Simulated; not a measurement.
A plane-wave DFT run (scalar-relativistic PAW potentials unless the input names others): input and command.

```yaml
crystal:
  lattice:
    - [4.3808388107, 0.0, 0.0]
    - [-2.1904194054, 3.7939177, 0.0]
    - [0.0, 0.0, 31.1830352056]
  atoms:
    - { symbol: Bi, position: [0.3333333333, 0.6666666667, 0.240515394] }
    - { symbol: Te, position: [0.6666666667, 0.3333333333, 0.2957836717] }
    - { symbol: Te, position: [0.0, 0.0, 0.3800732302] }
    - { symbol: Bi, position: [0.3333333333, 0.6666666667, 0.4353415079] }
    - { symbol: Te, position: [0.6666666667, 0.3333333333, 0.5] }
    - { symbol: Bi, position: [0.0, 0.0, 0.5646584921] }
    - { symbol: Te, position: [0.3333333333, 0.6666666667, 0.6199267698] }
    - { symbol: Te, position: [0.6666666667, 0.3333333333, 0.7042163283] }
    - { symbol: Bi, position: [0.0, 0.0, 0.759484606] }
basis:
  ecutwfc: 420
kpoints:
  mp_grid: { grid: [9, 9, 1] }
hamiltonian:
  xc: pbesol
scf:
  occupations: { method: gaussian, width: 0.05 }
  max_iter: 5
output:
  forces: true
  eigenvalues: true
  stress: true
efield:
  axis: 3
  dipole_correction: true
  ramp_width: 0.04
```

```bash
dft run input.yaml --threads 1 --pin off --max-ram 2560MiB --backend cpu --events-out ev --progress --plain --runs-dir out
```

Abridged log:
```
Basis set: ecut = 420 eV, 10179 PW (Γ), exchange–correlation on 60×60×432 points (8 copies of the dense FFT grid, shifted against one another)
Bands: 84, of which v1, the nominal top of the filled ones, is band 70 counted from 1 (69 counted from 0)
Symmetry: 6 space group operations
k-points: 12 of 81 (time reversal used)
SCF iter   1: F=—  HF=-83475.387253 eV  |F-HF|=—  |Δ(HF+E_count)|=         —  Δρ=2.42e-3  dr2=1.75e-1  ethr=1.77e-3  p=0.000 e·Å  D=2.71e-13 V/Å  ΔV_dip= 0.00 eV  dr2_dipole=5.09e-7  V_vac-E_F(+/−)=3.64/3.64 eV  ⟨swp⟩=8.5  Hψ=4366  notcnv=0  defer=10
efield: sawtooth ramp at fractional position 0.9800 (placed from the atoms, in the widest stretch of the axis that holds none; the zero of the levels goes with the place), width 0.0400; the density the first Hamiltonian is built on has a dipole p = 0.000 e·Å; the dipole correction subtracts the counter field D = 2.71e-13 V/Å, which shifts the + side's vacuum level by  0.00 eV against the − side's; the planar-averaged density in the ramp window peaks in size at 3.7e-5 e/Å³
SCF iter   2: F=—  HF=-83475.368553 eV  |F-HF|=—  |Δ(HF+E_count)|=   1.87e-2  Δρ=1.18e-3  dr2=5.13e-2  ethr=1.25e-4  p= 0.000 e·Å  D=-2.07e-5 V/Å  ΔV_dip=0.00 eV  dr2_dipole=6.61e-6  V_vac-E_F(+/−)=3.69/3.69 eV  ⟨swp⟩=2.8  Hψ=1562  notcnv=0  defer=68
SCF iter   3: F=—  HF=-83475.365362 eV  |F-HF|=—  |Δ(HF+E_count)|=   3.19e-3  Δρ=5.76e-4  dr2=1.13e-2  ethr=3.66e-5  p= 0.000 e·Å  D=-4.70e-6 V/Å  ΔV_dip=0.00 eV  dr2_dipole=2.22e-8  V_vac-E_F(+/−)=3.71/3.71 eV  ⟨swp⟩=10.2  Hψ=7616  notcnv=0
SCF iter   4: F=—  HF=-83475.364332 eV  |F-HF|=—  |Δ(HF+E_count)|=   1.03e-3  Δρ=2.47e-4  dr2=3.01e-3  ethr=8.08e-6  p= 0.000 e·Å  D=-2.10e-6 V/Å  ΔV_dip=0.00 eV  dr2_dipole=3.13e-12  V_vac-E_F(+/−)=3.74/3.74 eV  ⟨swp⟩=6.3  Hψ=5714  notcnv=0
SCF iter   5: F=—  HF=-83475.364092 eV  |F-HF|=—  |Δ(HF+E_count)|=   2.40e-4  Δρ=8.85e-5  dr2=1.71e-4  ethr=2.15e-6  p= 0.000 e·Å  D=-4.22e-7 V/Å  ΔV_dip=0.00 eV  dr2_dipole=8.51e-9  V_vac-E_F(+/−)=3.76/3.76 eV  ⟨swp⟩=5.4  Hψ=4695  notcnv=0
```

Problem. What is wrong with this input?

Solution. The fault is too few SCF iterations (scf.max_iter: not typed → 5, the first being the value of the sound run). Setting it back cures it. The log, from which this was withheld above, says: «Error: did not converge after 5 iterations: dr2 = 1.71e-4 (threshold 1.00e-7), under the density mixer `msr1`, which `scf.mixing.algorithm: auto` chose by the deck's other keys (type `scf.mixing.algorithm: msr1` to keep it); raise `scf.max_iter`, which need not help a stalled SCF, or adjust the mixing (`scf.mixing`) or, under a smearing, its width (`scf.occupations.width` …» The run stopped without converging. A reference run from the same start on usual settings converged with pressure -0.73 GPa (averaged over a cell that holds vacuum), largest force 0.614 eV/Å, no gap on the mesh.

It took 98 s on 1 thread of Intel(R) Xeon(R) Processor @ 2.50GHz (Skylake/Cascade Lake), with other jobs on the host, peak memory 0.8 GiB.